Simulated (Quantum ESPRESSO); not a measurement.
# BN (F-43m) in Quantum ESPRESSO: further runs

Aim: see how the results for BN move with the level of theory and the settings. Levels: PBE, LDA, PBEsol, r2SCAN. Tasks: band structure.

Everything below comes from runs of Quantum ESPRESSO 7.5. Logs are shortened: lines on timing, memory, paths and dates and some standing lists are left out, and cuts for length are marked.

**What was measured.**

A printed reference work, monograph reports, for a bulk crystal of BN at 300 K: band gap 6.4 eV (indirect).

The runs below are set against these values where they give the same quantity.

**1. The crystal as given**

It takes space group F-43m (No. 216, cubic). Conventional cell: a = 3.626 Å, b = 3.626 Å, c = 3.626 Å, α = 90.00°, β = 90.00°, γ = 90.00°. Around N (site symmetry -43m) lie 4 B at 1.57 Å. Around B (site symmetry -43m) lie 4 N at 1.57 Å.

The cell is a database's computed one.

**2. Band structure, PBE**

pw.in

```
&CONTROL
  calculation = 'scf'
  prefix = 'pwscf'
  outdir = './tmp'
  pseudo_dir = './pseudo'
  tprnfor = .true.
  tstress = .true.
  disk_io = 'low'
/
&SYSTEM
  ibrav = 0
  nat = 2
  ntyp = 2
  ecutwfc = 84
  nbnd = 9
  occupations = 'smearing'
  smearing = 'fd'
  degauss = 0.00367493
/
&ELECTRONS
  conv_thr = 4d-10
  electron_maxstep = 120
  mixing_beta = 0.5
/
ATOMIC_SPECIES
N     14.0070 N.upf
B     10.8100 B.upf
CELL_PARAMETERS bohr
   0.0000000000    3.4260753537    3.4260753537
   3.4260753537    0.0000000000    3.4260753537
   3.4260753537    3.4260753537    0.0000000000
ATOMIC_POSITIONS bohr
N      1.7130376768    1.7130376768    1.7130376768
B      0.0000000000    0.0000000000    0.0000000000
K_POINTS automatic
13 13 13 0 0 0
```

bands.in

```
&CONTROL
  calculation = 'bands'
  prefix = 'pwscf'
  outdir = './tmp'
  pseudo_dir = './pseudo'
  disk_io = 'low'
  verbosity = 'high'
/
&SYSTEM
  ibrav = 0
  nat = 2
  ntyp = 2
  ecutwfc = 84
  nbnd = 9
  occupations = 'smearing'
  smearing = 'fd'
  degauss = 0.00367493
/
&ELECTRONS
  conv_thr = 1d-08
  electron_maxstep = 120
  mixing_beta = 0.5
  diago_full_acc = .true.
/
ATOMIC_SPECIES
N     14.0070 N.upf
B     10.8100 B.upf
CELL_PARAMETERS bohr
   0.0000000000    3.4260753537    3.4260753537
   3.4260753537    0.0000000000    3.4260753537
   3.4260753537    3.4260753537    0.0000000000
ATOMIC_POSITIONS bohr
N      1.7130376768    1.7130376768    1.7130376768
B      0.0000000000    0.0000000000    0.0000000000
K_POINTS crystal
60
 0.0000000000  0.0000000000  0.0000000000 1
 0.0625000000  0.0000000000  0.0625000000 1
 0.1250000000  0.0000000000  0.1250000000 1
 0.1875000000  0.0000000000  0.1875000000 1
 0.2500000000  0.0000000000  0.2500000000 1
 0.3125000000  0.0000000000  0.3125000000 1
 0.3750000000  0.0000000000  0.3750000000 1
 0.4375000000  0.0000000000  0.4375000000 1
 0.5000000000  0.0000000000  0.5000000000 1
 0.5000000000  0.0625000000  0.5625000000 1
 0.5000000000  0.1250000000  0.6250000000 1
 0.5000000000  0.1875000000  0.6875000000 1
 0.5000000000  0.2500000000  0.7500000000 1
 0.4375000000  0.3125000000  0.7500000000 1
 0.3750000000  0.3750000000  0.7500000000 1
 0.3375000000  0.3375000000  0.6750000000 1
 0.3000000000  0.3000000000  0.6000000000 1
 0.2625000000  0.2625000000  0.5250000000 1
 0.2250000000  0.2250000000  0.4500000000 1
 0.1875000000  0.1875000000  0.3750000000 1
 0.1500000000  0.1500000000  0.3000000000 1
 0.1125000000  0.1125000000  0.2250000000 1
 0.0750000000  0.0750000000  0.1500000000 1
 0.0375000000  0.0375000000  0.0750000000 1
 0.0000000000  0.0000000000  0.0000000000 1
 0.0625000000  0.0625000000  0.0625000000 1
 0.1250000000  0.1250000000  0.1250000000 1
 0.1875000000  0.1875000000  0.1875000000 1
 0.2500000000  0.2500000000  0.2500000000 1
 0.3125000000  0.3125000000  0.3125000000 1
 0.3750000000  0.3750000000  0.3750000000 1
 0.4375000000  0.4375000000  0.4375000000 1
 0.5000000000  0.5000000000  0.5000000000 1
 0.5250000000  0.4500000000  0.5250000000 1
 0.5500000000  0.4000000000  0.5500000000 1
 0.5750000000  0.3500000000  0.5750000000 1
 0.6000000000  0.3000000000  0.6000000000 1
 0.6250000000  0.2500000000  0.6250000000 1
 0.5833333333  0.2500000000  0.6666666667 1
 0.5416666667  0.2500000000  0.7083333333 1
 0.5000000000  0.2500000000  0.7500000000 1
 0.5000000000  0.2857142857  0.7142857143 1
 0.5000000000  0.3214285714  0.6785714286 1
 0.5000000000  0.3571428571  0.6428571429 1
 0.5000000000  0.3928571429  0.6071428571 1
 0.5000000000  0.4285714286  0.5714285714 1
 0.5000000000  0.4642857143  0.5357142857 1
 0.5000000000  0.5000000000  0.5000000000 1
 0.4821428571  0.4821428571  0.5357142857 1
 0.4642857143  0.4642857143  0.5714285714 1
 0.4464285714  0.4464285714  0.6071428571 1
 0.4285714286  0.4285714286  0.6428571429 1
 0.4107142857  0.4107142857  0.6785714286 1
 0.3928571429  0.3928571429  0.7142857143 1
 0.3750000000  0.3750000000  0.7500000000 1
 0.6250000000  0.2500000000  0.6250000000 1
 0.5937500000  0.1875000000  0.5937500000 1
 0.5625000000  0.1250000000  0.5625000000 1
 0.5312500000  0.0625000000  0.5312500000 1
 0.5000000000  0.0000000000  0.5000000000 1
```

Potentials or basis: PseudoDojo 0.4.1 SR PBE standard.

Run with:

```bash
$ OMP_NUM_THREADS=1 pw.x -in pw.in > pw.out
$ OMP_NUM_THREADS=1 pw.x -in bands.in > bands.out
```

pw.out:

```text
This program is part of the open-source Quantum ESPRESSO suite
     for quantum simulation of materials; please cite
[... 9 lines left out ...]
     --------------------
     sticks:   dense  smooth     PW     G-vecs:    dense   smooth      PW
     Sum         547     547    163                 8363     8363    1459

     Using Slab Decomposition

     bravais-lattice index     =            0
     lattice parameter (alat)  =       4.8452  a.u.
     unit-cell volume          =      80.4305 (a.u.)^3
     number of atoms/cell      =            2
     number of atomic types    =            2
     number of electrons       =         8.00
     number of Kohn-Sham states=            9
     kinetic-energy cutoff     =      84.0000  Ry
     charge density cutoff     =     336.0000  Ry
     scf convergence threshold =      4.0E-10
     mixing beta               =       0.5000
     number of iterations used =            8  plain     mixing
     Exchange-correlation= PBE
                           (   1   4   3   4   0   0   0)

     celldm(1)=   4.845202  celldm(2)=   0.000000  celldm(3)=   0.000000
     celldm(4)=   0.000000  celldm(5)=   0.000000  celldm(6)=   0.000000

     crystal axes: (cart. coord. in units of alat)
               a(1) = (   0.000000   0.707107   0.707107 )
               a(2) = (   0.707107   0.000000   0.707107 )
               a(3) = (   0.707107   0.707107   0.000000 )

     reciprocal axes: (cart. coord. in units 2 pi/alat)
               b(1) = ( -0.707107  0.707107  0.707107 )
               b(2) = (  0.707107 -0.707107  0.707107 )
               b(3) = (  0.707107  0.707107 -0.707107 )

     PseudoPot. # 1 for N  read from file:
     N.upf
     Pseudo is Norm-conserving + core correction, Zval =  5.0
     Generated using ONCVPSP code by D. R. Hamann
     Using radial grid of 1058 points,  4 beta functions with:
                l(1) =   0
                l(2) =   0
                l(3) =   1
                l(4) =   1

     PseudoPot. # 2 for B  read from file:
     B.upf
     Pseudo is Norm-conserving + core correction, Zval =  3.0
     Generated using ONCVPSP code by D. R. Hamann
     Using radial grid of 1534 points,  4 beta functions with:
                l(1) =   0
                l(2) =   0
                l(3) =   1
                l(4) =   1

     atomic species   valence    mass     pseudopotential
     N                 5.00    14.00700     N ( 1.00)
     B                 3.00    10.81000     B ( 1.00)

     24 Sym. Ops. (no inversion) found

   Cartesian axes

     site n.     atom                  positions (alat units)
         1        N      tau(   1) = (   0.3535534   0.3535534   0.3535534  )
         2        B      tau(   2) = (   0.0000000   0.0000000   0.0000000  )

     number of k points=    84  Fermi-Dirac smearing, width (Ry)=  0.0037
                       cart. coord. in units 2pi/alat
        k(    1) = (   0.0000000   0.0000000   0.0000000), wk =   0.0009103
        k(    2) = (   0.0543928   0.0543928  -0.0543928), wk =   0.0072827
        k(    3) = (   0.1087857   0.1087857  -0.1087857), wk =   0.0072827
        k(    4) = (   0.1631785   0.1631785  -0.1631785), wk =   0.0072827
        k(    5) = (   0.2175713   0.2175713  -0.2175713), wk =   0.0072827
        k(    6) = (   0.2719641   0.2719641  -0.2719641), wk =   0.0072827
[... 76 lines left out ...]
        k(   83) = (   0.0000000  -0.4351426   0.6527140), wk =   0.0218480
        k(   84) = (  -0.0543928  -0.3807498   0.7071068), wk =   0.0218480

     Dense  grid:     8363 G-vectors     FFT dimensions: (  30,  30,  30)

     Initial potential from superposition of free atoms

     starting charge       7.9997, renormalised to       8.0000
     Starting wfcs are    8 randomized atomic wfcs +    1 random wfcs

     Self-consistent Calculation

     iteration #  1     ecut=    84.00 Ry     beta= 0.50
     Davidson diagonalization with overlap
     ethr =  1.00E-02,  avg # of iterations =  5.2

     total energy              =     -26.76620940 Ry
     estimated scf accuracy    <       0.21183490 Ry

     iteration #  2     ecut=    84.00 Ry     beta= 0.50
     Davidson diagonalization with overlap
     ethr =  2.65E-03,  avg # of iterations =  1.1

     total energy              =     -26.80371297 Ry
     estimated scf accuracy    <       0.02091776 Ry

     iteration #  3     ecut=    84.00 Ry     beta= 0.50
     Davidson diagonalization with overlap
     ethr =  2.61E-04,  avg # of iterations =  1.0

     total energy              =     -26.80545730 Ry
     estimated scf accuracy    <       0.00335542 Ry

     iteration #  4     ecut=    84.00 Ry     beta= 0.50
     Davidson diagonalization with overlap
     ethr =  4.19E-05,  avg # of iterations =  1.4

     total energy              =     -26.80560099 Ry
     estimated scf accuracy    <       0.00004984 Ry

     iteration #  5     ecut=    84.00 Ry     beta= 0.50
     Davidson diagonalization with overlap
     ethr =  6.23E-07,  avg # of iterations =  3.2

     total energy              =     -26.80561171 Ry
     estimated scf accuracy    <       0.00000718 Ry

     iteration #  6     ecut=    84.00 Ry     beta= 0.50
     Davidson diagonalization with overlap
     ethr =  8.97E-08,  avg # of iterations =  1.0

     total energy              =     -26.80561298 Ry
     estimated scf accuracy    <       0.00000002 Ry

     iteration #  7     ecut=    84.00 Ry     beta= 0.50
     Davidson diagonalization with overlap
     ethr =  1.93E-10,  avg # of iterations =  3.2

     total energy              =     -26.80561300 Ry
     estimated scf accuracy    <       0.00000002 Ry

     iteration #  8     ecut=    84.00 Ry     beta= 0.50
     Davidson diagonalization with overlap
     ethr =  1.93E-10,  avg # of iterations =  1.0

     End of self-consistent calculation

          k = 0.0000 0.0000 0.0000 (  1037 PWs)   bands (ev):

    -9.0969  11.0109  11.0109  11.0109  19.8434  19.8434  19.8434  21.2286
    35.5845

          k = 0.0544 0.0544-0.0544 (  1028 PWs)   bands (ev):

    -8.9539  10.2319  10.8573  10.8573  20.0129  20.0757  20.0757  21.7180
    35.4404

          k = 0.1088 0.1088-0.1088 (  1025 PWs)   bands (ev):

    -8.5293   8.3851  10.4724  10.4724  20.2812  20.6375  20.6375  22.9099
    35.0057

          k = 0.1632 0.1632-0.1632 (  1041 PWs)   bands (ev):

    -7.8395   6.1491  10.0061  10.0061  20.5493  21.2293  21.2293  24.1809
    34.4863

          k = 0.2176 0.2176-0.2176 (  1056 PWs)   bands (ev):

    -6.9245   3.9096   9.5806   9.5806  20.7979  21.6036  21.6036  25.1790
    34.1774

          k = 0.2720 0.2720-0.2720 (  1038 PWs)   bands (ev):

    -5.8908   1.9323   9.2681   9.2681  20.9872  21.7303  21.7303  25.8225
    34.1721
[... 371 lines left out ...]
          k = 0.0000-0.3264 0.5439 (  1052 PWs)   bands (ev):

    -3.9653   2.8708   4.4031   6.6387  20.6042  22.8980  25.2018  27.5028
    29.3538

          k =-0.0544-0.4895 0.7071 (  1047 PWs)   bands (ev):

    -3.4998   2.8415   5.0266   5.2370  18.4751  22.7128  26.0704  28.0315
    30.4823

          k = 0.0000-0.4351 0.6527 (  1051 PWs)   bands (ev):

    -3.3325   3.1239   3.9665   5.4425  19.4752  23.9521  25.3286  27.1788
    30.0870

          k =-0.0544-0.3807 0.7071 (  1054 PWs)   bands (ev):

    -3.3475   3.2409   4.1299   5.0255  20.4892  23.9863  25.0875  26.4949
    29.9970

     the Fermi energy is    13.2438 ev

!    total energy              =     -26.80561300 Ry
     estimated scf accuracy    <          2.4E-10 Ry
     smearing contrib. (-TS)   =       0.00000000 Ry
     internal energy E=F+TS    =     -26.80561300 Ry

     The total energy is F=E-TS. E is the sum of the following terms:
     one-electron contribution =       4.58468599 Ry
     hartree contribution      =       3.60102472 Ry
     xc contribution           =      -8.73046091 Ry
     ewald contribution        =     -26.26086280 Ry

     convergence has been achieved in   8 iterations

     Forces acting on atoms (cartesian axes, Ry/au):

     atom    1 type  1   force =     0.00000000    0.00000000    0.00000000
     atom    2 type  2   force =    -0.00000000   -0.00000000    0.00000000

     Total force =     0.000000     Total SCF correction =     0.000000

     Computing stress (Cartesian axis) and pressure

          total   stress  (Ry/bohr**3)                   (kbar)     P=       -7.94
  -0.00005394  -0.00000000  -0.00000000           -7.94       -0.00       -0.00
  -0.00000000  -0.00005394   0.00000000           -0.00       -7.94        0.00
  -0.00000000   0.00000000  -0.00005394           -0.00        0.00       -7.94

=------------------------------------------------------------------------------=
   JOB DONE.
=------------------------------------------------------------------------------=
```

It took 14 s on 1 thread of Intel Xeon Platinum 8259CL at 2.50GHz (Skylake/Cascade Lake), shared host; peak memory 0.09 GiB.

Results:

- Free energy: -364.7089 eV
- Pressure: -0.8 GPa
- Band gap on the k mesh: 4.60 eV, indirect (least direct gap 8.83 eV)
- Band gap along the path: 4.52 eV, indirect (least direct gap 8.83 eV)

Levels at the corners of the path, in eV from the valence-band top:
| point | band 1 | band 2 | band 3 | band 4 | band 5 | band 6 | band 7 | band 8 | band 9 |
| --- | --- | --- | --- | --- | --- | --- | --- | --- | --- |
| Γ | -20.11 | 0.00 | 0.00 | 0.00 | 8.83 | 8.83 | 8.83 | 10.22 | 24.57 |
| X | -14.57 | -8.85 | -4.86 | -4.86 | 4.52 | 9.29 | 17.77 | 17.77 | 20.60 |
| W | -14.27 | -7.54 | -6.89 | -6.44 | 9.61 | 13.23 | 14.55 | 14.55 | 19.16 |
| K | -14.49 | -8.07 | -7.58 | -4.04 | 6.95 | 12.86 | 15.72 | 16.54 | 18.61 |
| Γ | -20.11 | 0.00 | 0.00 | 0.00 | 8.83 | 8.83 | 8.83 | 10.22 | 24.57 |
| L | -15.93 | -10.60 | -1.93 | -1.93 | 10.09 | 10.73 | 10.73 | 15.16 | 23.34 |
| U | -14.49 | -8.07 | -7.58 | -4.04 | 6.95 | 12.86 | 15.72 | 16.54 | 18.61 |
| W | -14.27 | -7.54 | -6.89 | -6.44 | 9.61 | 13.23 | 14.55 | 14.55 | 19.16 |
| L | -15.93 | -10.60 | -1.93 | -1.93 | 10.09 | 10.73 | 10.73 | 15.16 | 23.34 |
| K | -14.49 | -8.07 | -7.58 | -4.04 | 6.95 | 12.86 | 15.72 | 16.54 | 18.61 |
| U | -14.49 | -8.07 | -7.58 | -4.04 | 6.95 | 12.86 | 15.72 | 16.54 | 18.61 |
| X | -14.57 | -8.85 | -4.86 | -4.86 | 4.52 | 9.29 | 17.77 | 17.77 | 20.60 |

**3. Band structure, LDA**

pw.in is that of step 2.

bands.in is that of step 2.

Potentials or basis: PseudoDojo 0.4.1 SR LDA standard.

Run with:

```bash
$ OMP_NUM_THREADS=1 pw.x -in pw.in > pw.out
$ OMP_NUM_THREADS=1 pw.x -in bands.in > bands.out
```

pw.out:

```text
This program is part of the open-source Quantum ESPRESSO suite
     for quantum simulation of materials; please cite
[... 9 lines left out ...]
     --------------------
     sticks:   dense  smooth     PW     G-vecs:    dense   smooth      PW
     Sum         547     547    163                 8363     8363    1459

     Using Slab Decomposition

     bravais-lattice index     =            0
     lattice parameter (alat)  =       4.8452  a.u.
     unit-cell volume          =      80.4305 (a.u.)^3
     number of atoms/cell      =            2
     number of atomic types    =            2
     number of electrons       =         8.00
     number of Kohn-Sham states=            9
     kinetic-energy cutoff     =      84.0000  Ry
     charge density cutoff     =     336.0000  Ry
     scf convergence threshold =      4.0E-10
     mixing beta               =       0.5000
     number of iterations used =            8  plain     mixing
     Exchange-correlation= SLA  PW   NOGX NOGC
[... 193 lines left out ...]
     Davidson diagonalization with overlap
     ethr =  8.20E-11,  avg # of iterations =  1.0

     End of self-consistent calculation

          k = 0.0000 0.0000 0.0000 (  1037 PWs)   bands (ev):

    -9.1942  10.7637  10.7637  10.7637  19.4657  19.4657  19.4657  21.0577
    35.0674
[... 413 lines left out ...]
    -3.3478   3.0212   3.8539   4.7276  20.0807  23.6243  24.7672  26.0899
    29.4759

     the Fermi energy is    12.9366 ev

!    total energy              =     -26.85055961 Ry
     estimated scf accuracy    <          6.9E-11 Ry
     smearing contrib. (-TS)   =       0.00000000 Ry
     internal energy E=F+TS    =     -26.85055961 Ry

     The total energy is F=E-TS. E is the sum of the following terms:
     one-electron contribution =       4.53462621 Ry
     hartree contribution      =       3.56267072 Ry
     xc contribution           =      -8.68699374 Ry
     ewald contribution        =     -26.26086280 Ry

     convergence has been achieved in   8 iterations

     Forces acting on atoms (cartesian axes, Ry/au):

     atom    1 type  1   force =     0.00000000    0.00000000   -0.00000000
     atom    2 type  2   force =    -0.00000000   -0.00000000    0.00000000

     Total force =     0.000000     Total SCF correction =     0.000000

     Computing stress (Cartesian axis) and pressure

          total   stress  (Ry/bohr**3)                   (kbar)     P=     -138.97
  -0.00094471  -0.00000000   0.00000000         -138.97       -0.00        0.00
  -0.00000000  -0.00094471   0.00000000           -0.00     -138.97        0.00
   0.00000000   0.00000000  -0.00094471            0.00        0.00     -138.97

=------------------------------------------------------------------------------=
   JOB DONE.
=------------------------------------------------------------------------------=
```

bands.out:

```text
This program is part of the open-source Quantum ESPRESSO suite
     for quantum simulation of materials; please cite
         "P. Giannozzi et al., J. Phys.:Condens. Matter 21 395502 (2009);
         "P. Giannozzi et al., J. Phys.:Condens. Matter 29 465901 (2017);
         "P. Giannozzi et al., J. Chem. Phys. 152 154105 (2020);
     in publications or presentations arising from this work. More details at

     Atomic positions and unit cell read from directory:
[... 607 lines left out ...]
    30.2092

          k = 0.0000 0.6187-0.0000 (  1046 PWs)   bands (ev):
[... 261 lines left out ...]
    -3.5810   1.9399   5.8769   5.8769  15.1703  19.9639  28.3117  28.3117
    31.0810

=------------------------------------------------------------------------------=
   JOB DONE.
=------------------------------------------------------------------------------=
```

Run time: 14 s. Hardware: 1 thread of Intel Xeon Platinum 8259CL at 2.50GHz (Skylake/Cascade Lake), shared host; peak memory 0.09 GiB.

Results:

```
Free energy             : -365.3205 eV
Pressure                : -13.9 GPa
Band gap on the k mesh  : 4.48 eV, indirect (least direct gap 8.70 eV)
Band gap along the path : 4.41 eV, indirect (least direct gap 8.70 eV)
```

Levels at the corners of the path, in eV from the valence-band top:
```tsv
point	band 1	band 2	band 3	band 4	band 5	band 6	band 7	band 8
Γ	-19.96	0.00	0.00	0.00	8.70	8.70	8.70	10.29
X	-14.34	-8.82	-4.89	-4.89	4.41	9.20	17.55	17.55
W	-14.02	-7.47	-6.96	-6.50	9.44	13.16	14.30	14.53
K	-14.25	-8.02	-7.65	-4.06	6.84	12.75	15.55	16.39
Γ	-19.96	0.00	0.00	0.00	8.70	8.70	8.70	10.29
L	-15.71	-10.63	-1.93	-1.93	10.14	10.59	10.59	14.91
U	-14.25	-8.02	-7.65	-4.06	6.84	12.75	15.55	16.39
W	-14.02	-7.47	-6.96	-6.50	9.44	13.16	14.30	14.53
L	-15.71	-10.63	-1.93	-1.93	10.14	10.59	10.59	14.91
K	-14.25	-8.02	-7.65	-4.06	6.84	12.75	15.55	16.39
U	-14.25	-8.02	-7.65	-4.06	6.84	12.75	15.55	16.39
X	-14.34	-8.82	-4.89	-4.89	4.41	9.20	17.55	17.55
```

(Part 1 of 2 ends here.)
